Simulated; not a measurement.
Input and command of a calculation (plane waves; scalar-relativistic PAW potentials unless the input names others):

```yaml
crystal:
  lattice:
    - [0.0, 2.4398540033, 2.4398540033]
    - [2.4398540033, 0.0, 2.4398540033]
    - [2.4398540033, 2.4398540033, 0.0]
  atoms:
    - { symbol: Hg, position: [0.0, 0.0, 0.0] }
    - { symbol: O, position: [0.5, 0.5, 0.5] }
basis:
  ecutwfc: 420
kpoints:
  mp_grid: { grid: [14, 14, 14] }
hamiltonian:
  xc: pbe
  dispersion: d3bj
  hubbard: { sites: [{ species: O, l: p, u_eff: -5.0 }] }
scf:
  occupations: { method: gaussian, width: 0.1 }
  max_iter: 60
output:
  forces: true
  eigenvalues: true
  stress: true
```

```bash
dft run input.yaml --threads 1 --pin off --max-ram 2560MiB --backend cpu --events-out ev --progress --plain --runs-dir out
```

Abridged log:
```
Hg: projections on atomic orbitals take those of the free atom [Kr 4d10 4f14] 5s2 5p6 5d10 6s2, of charge +0.00 (hamiltonian.pseudopotentials.projection_atoms); the dataset's partial waves leave at most 1.0e-4 of an orbital's norm unspanned inside its sphere
O: projections on atomic orbitals take those of the free atom [He] 2s2 2p4, of charge +0.00 (hamiltonian.pseudopotentials.projection_atoms); the dataset's partial waves leave at most 1.9e-8 of an orbital's norm unspanned inside its sphere
Pseudopotentials: kind: paw
Pseudopotential: Hg, paw, valence charge 20, recommended cutoff 420 eV (normal)
Pseudopotential: O, paw, valence charge 6, recommended cutoff 420 eV (normal)
Functional definition: PBE
Crystal: 2 atoms, lattice volume = 29.048 Å³
Basis set: ecut = 420 eV, 537 PW (Γ), exchange–correlation on 48×48×48 points (8 copies of the dense FFT grid, shifted against one another)
Bands: 17, of which v1, the nominal top of the filled ones, is band 13 counted from 1 (12 counted from 0)
Symmetry: 48 space group operations
Space group: Fm-3m (ITA 225), of the structure as read, at distance tolerance 3.1e-5 Å
k-points: 104 of 2744
Initial density: superposition of atomic densities (chi_scale 0.1, normalization cell, long waves kept (reshape's long-wave potential 0.00 eV rms))
Initial wavefunctions: pseudopotential atomic-orbital guess
Functional: x = pbe(κ = 0.804, μ = 0.21951497), c = pbe(β = 0.06672455)
SCF iter   1: F=—  HF=-14382.115958 eV  |F-HF|=—  |Δ(HF+E_count)|=         —  Δρ=8.66e-2  dr2=1.77e0  ethr=3.10e-3  ⟨swp⟩=4.4  Hψ=7786  notcnv=0
SCF iter   2: F=—  HF=-14381.431369 eV  |F-HF|=—  |Δ(HF+E_count)|=   6.85e-1  Δρ=2.37e-2  dr2=8.84e-2  ethr=3.10e-3  ⟨swp⟩=2.9  Hψ=3915  notcnv=0
SCF iter   3: F=—  HF=-14381.313136 eV  |F-HF|=—  |Δ(HF+E_count)|=   1.18e-1  Δρ=1.19e-2  dr2=2.90e-2  ethr=3.40e-4  ⟨swp⟩=2.1  Hψ=3533  notcnv=0
SCF iter   4: F=—  HF=-14381.300795 eV  |F-HF|=—  |Δ(HF+E_count)|=   1.23e-2  Δρ=3.31e-3  dr2=1.33e-3  ethr=1.11e-4  ⟨swp⟩=2.5  Hψ=2821  notcnv=0
SCF iter   5: F=—  HF=-14381.300665 eV  |F-HF|=—  |Δ(HF+E_count)|=   1.30e-4  Δρ=5.98e-4  dr2=1.00e-4  ethr=5.10e-6  ⟨swp⟩=2.1  Hψ=3031  notcnv=0
SCF iter   6: F=—  HF=-14381.300697 eV  |F-HF|=—  |Δ(HF+E_count)|=   3.20e-5  Δρ=1.51e-4  dr2=6.21e-6  ethr=3.86e-7  ⟨swp⟩=2.6  Hψ=3021  notcnv=0
SCF iter   7: F=—  HF=-14381.300710 eV  |F-HF|=—  |Δ(HF+E_count)|=   1.30e-5  Δρ=2.70e-5  dr2=2.11e-7  ethr=2.39e-8  ⟨swp⟩=2.0  Hψ=2546  notcnv=0
SCF iter   8: F=-14381.300710 eV  HF=-14381.300710 eV  |F-HF|=6.99e-9  |Δ(HF+E_count)|=   1.78e-7  Δρ=6.40e-6  dr2=1.09e-8  ethr=3.85e-10  ⟨swp⟩=5.0  Hψ=7325  notcnv=0
SCF 1 converged in 8 iterations: F = -14381.300710 eV  dr2 = 1.09e-8
SCF converged after 8 iterations
Free energy (F): -14381.300710 eV
Harris-Foulkes:  -14381.300710 eV  (|F-HF|=6.99e-9)
Internal energy: -14381.296784 eV  (E = F + TS)
E sigma→0 (E₀):  -14381.298747 eV
Entropy (-TS):   -0.003927 eV (-1.963 meV/atom)
Fermi energy:    13.716720 eV
  E_disp       = -0.569663  (pairwise vdW)
--- Forces (eV/Å), atoms counted from 1 ---
  atom   1  Hg     0.00000000     0.00000000     0.00000000
  atom   2  O      0.00000000     0.00000000     0.00000000
--- Stress (GPa, compression-positive) ---
        4.203664       0.000000       0.000000
        0.000000       4.203664       0.000000
        0.000000       0.000000       4.203664
  P = ⅓ Tr σ = 4.2037 GPa (42.037 kbar)
Occupation matrices written to <dir>
```

What should be changed?

The fault is an enormous or negative U (hamiltonian.hubbard: not typed → {"sites": [{"species": "O", "l": "p", "u_eff": -5.0}]}, the first being the value of the sound run). Setting it back cures it. The run converged all the same, with an energy at zero smearing 1.0 eV/atom below the reference's (the Hamiltonian itself differs), pressure 4.20 GPa, largest force 0.000 eV/Å, no gap on the mesh, so convergence alone doesn't show that an input is right. A reference run from the same start on usual settings converged with pressure 0.00 GPa, largest force 0.000 eV/Å, no gap on the mesh.

It took 3.6 s on 1 thread of Intel(R) Xeon(R) 6975P-C (Granite Rapids) (shared host), peak memory 0.38 GiB.